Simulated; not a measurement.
Space group Pnnm (No. 58). a = 5.235 Å, b = 6.347 Å, c = 3.992 Å, α = 90.00°, β = 90.00°, γ = 90.00°
```tsv
atom	site	symmetry	x	y	z
Te	4g	..m	0.2219	0.3657	0.0000
Ru	2a	..2/m	0.0000	0.0000	0.0000
```

Equation of state of this Te₂Ru structure (not necessarily the ground state), with shape and atoms relaxed at each volume where symmetry leaves them free. Level of theory: DFT LDA, scalar-relativistic, plane waves, PAW.

Settings: cutoff 420 eV, Γ-centred mesh 8×6×10 on the computed 6-atom cell, Gaussian smearing of 0.02 eV; no spin polarisation.

```json
{"V (Å³/atom)": "20.782", "E − E(largest V) (meV/atom)": "7.49", "P (GPa)": "9.28", "gap on mesh (eV)": "0.39"}
{"V (Å³/atom)": "21.446", "E − E(largest V) (meV/atom)": "-20.15", "P (GPa)": "4.23", "gap on mesh (eV)": "0.35"}
{"V (Å³/atom)": "22.109", "E − E(largest V) (meV/atom)": "-28.61", "P (GPa)": "-0.01", "gap on mesh (eV)": "0.31"}
{"V (Å³/atom)": "22.772", "E − E(largest V) (meV/atom)": "-21.02", "P (GPa)": "-3.55", "gap on mesh (eV)": "0.27"}
{"V (Å³/atom)": "23.436", "E − E(largest V) (meV/atom)": "0.00", "P (GPa)": "-6.51", "gap on mesh (eV)": "0.23"}
```

**Question.** Fit a third-order Birch–Murnaghan equation to E(V).

**Answer.** V0 = 22.11 Å³/atom, B0 = 129 GPa, B0' = 4.9.

Spin-orbit coupling is left out, which matters for the bands of heavy elements.

Wall-clock times with 6 atoms in the input, where recorded: LDA fixed-volume relaxation (4 runs), 3.2 to 3.4 min each; LDA cell relaxation, 5.3 min. They ran on one thread of Arm Neoverse V2. The times give a sense of scale, and aren't a controlled comparison. The hosts were shared with other jobs. The program was a development build.
